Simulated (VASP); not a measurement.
# CdI₂: forms and broadenings of the independent-particle spectrum

CdI₂, P-3m1 (no. 164), 3 atoms in the cell. PBE, independent-particle dielectric function; PAW potentials I, Cd (PBE set).

## Input

INCAR.step1:
```
PREC     = Accurate       # precision mode
ENCUT    = 320            # plane-wave cutoff, eV
ISMEAR   = 0              # smearing method
SIGMA    = 0.02           # smearing width, eV
EDIFF    = 1E-8           # SCF threshold, eV
LASPH    = True           # aspherical terms in the spheres
KPAR     = 4            
LWAVE    = False          # write WAVECAR
LCHARG   = False          # write CHGCAR
LEPSILON = True           # dielectric tensor by DFPT
```

INCAR.step2, as INCAR.step1 but for:
```
- LWAVE = False
- LEPSILON = True
+ LWAVE = True
+ NBANDS = 53
```

INCAR.step3, as INCAR.step2 but for:
```
- EDIFF = 1E-8
- LWAVE = True
+ EDIFF = 1E-7
+ LWAVE = False
+ LOPTICS = True
+ NEDOS = 2000
+ CSHIFT = 0.1
+ ALGO = None
+ NELM = 1
+ ISTART = 1
```

INCAR.step4, as INCAR.step3 but for:
```
+ LNABLA = True
```

INCAR.step5, as INCAR.step4 but for:
```
- LNABLA = True
+ LPEAD = True
+ IPEAD = 3
```

INCAR.step6, as INCAR.step5 but for:
```
- IPEAD = 3
+ IPEAD = 2
```

INCAR.step7 changes the same tag again: IPEAD = 4.

INCAR.step8, as INCAR.step7 but for:
```
- CSHIFT = 0.1
- LPEAD = True
- IPEAD = 4
+ CSHIFT = 0.05
```

INCAR.step9, as INCAR.step8 but for:
```
- CSHIFT = 0.05
+ CSHIFT = 0.03
```

INCAR.step10 changes the same tag again: CSHIFT = 0.3.

INCAR.step11, as INCAR.step10 but for:
```
- ISMEAR = 0
- CSHIFT = 0.3
+ ISMEAR = -5
+ CSHIFT = 0.1
```

INCAR.step12, as INCAR.step11 but for:
```
- ISMEAR = -5
- SIGMA = 0.02
+ ISMEAR = 0
+ SIGMA = 0.2
```

INCAR.step13, as INCAR.step12 but for:
```
- SIGMA = 0.2
+ SIGMA = 0.02
+ OMEGAMAX = 12
```

INCAR.step14, as INCAR.step13 but for:
```
- OMEGAMAX = 12
+ OMEGAMAX = 60
```

KPOINTS:
```
k-points
0
Gamma
  8 8 6
```

POSCAR:
```
CdI2
1.0
    4.2440000000      0.0000000000      0.0000000000
   -2.1220000000      3.6754118137      0.0000000000
    0.0000000000      0.0000000000      6.8590000000
I Cd
2 1
Direct
    0.6666666667      0.3333333333      0.7508000000
    0.3333333333      0.6666666667      0.2492000000
    0.0000000000      0.0000000000      0.0000000000
```

Commands (each step's output is kept before the next begins):
```
cat potpaw_PBE.64/I/POTCAR potpaw_PBE.64/Cd/POTCAR > POTCAR
cp INCAR.step1 INCAR
mpirun -np 4 vasp_std > vasp.out
rm WAVECAR CHG
cp INCAR.step2 INCAR
mpirun -np 4 vasp_std > vasp.out
cp INCAR.step3 INCAR
mpirun -np 4 vasp_std > vasp.out
cp INCAR.step4 INCAR
mpirun -np 4 vasp_std > vasp.out
cp INCAR.step5 INCAR
mpirun -np 4 vasp_std > vasp.out
cp INCAR.step6 INCAR
mpirun -np 4 vasp_std > vasp.out
cp INCAR.step7 INCAR
mpirun -np 4 vasp_std > vasp.out
cp INCAR.step8 INCAR
mpirun -np 4 vasp_std > vasp.out
cp INCAR.step9 INCAR
mpirun -np 4 vasp_std > vasp.out
cp INCAR.step10 INCAR
mpirun -np 4 vasp_std > vasp.out
cp INCAR.step11 INCAR
mpirun -np 4 vasp_std > vasp.out
cp INCAR.step12 INCAR
mpirun -np 4 vasp_std > vasp.out
cp INCAR.step13 INCAR
mpirun -np 4 vasp_std > vasp.out
cp INCAR.step14 INCAR
mpirun -np 4 vasp_std > vasp.out
```

## Result

- Direct gap on the mesh (eV): 2.61
- Gap on the mesh (eV): 2.37
- Bands: 53

One ground state, settings moved in the last step alone:

| Settings | ε at zero frequency | Mean energy of the absorption, weighted by Im ε (eV) | Time (s) |
|---|---|---|---|
| longitudinal form, CSHIFT 0.1 | 5.92 | 6.42 | 3 |
| transversal form (LNABLA) | 6.11 | 6.48 | 3 |
| finite differences (LPEAD), order 3 | 5.90 | 6.43 | 10 |
| finite differences (LPEAD), order 2 | 5.88 | 6.45 | 7 |
| finite differences (LPEAD), order 4 | 5.91 | 6.43 | 12 |
| CSHIFT 0.3 | 5.91 | 6.43 | 3 |
| tetrahedron method | 5.86 | 6.47 | 4 |
| SIGMA 0.2 | 5.93 | 6.42 | 4 |
| OMEGAMAX 12, which cuts the spectrum short | 5.66 | 6.40 | 3 |
| OMEGAMAX 60 | 5.92 | 6.42 | 3 |

The mean energy covers the spectrum up to 12 eV.

On the same mesh, density-functional perturbation theory with local fields gives ε = 5.33.

Limits: The 8×8×6 mesh is coarse for a spectrum: peaks stand apart that a denser mesh merges; spin-orbit coupling is left out, which can matter with atoms this heavy; ε and the spectrum are means over the tensor's diagonal, which can differ by direction here.

VASP 6.6.1 took 240 s on 4 cores (Intel Xeon Platinum 8488C (Sapphire Rapids)), a shared host.
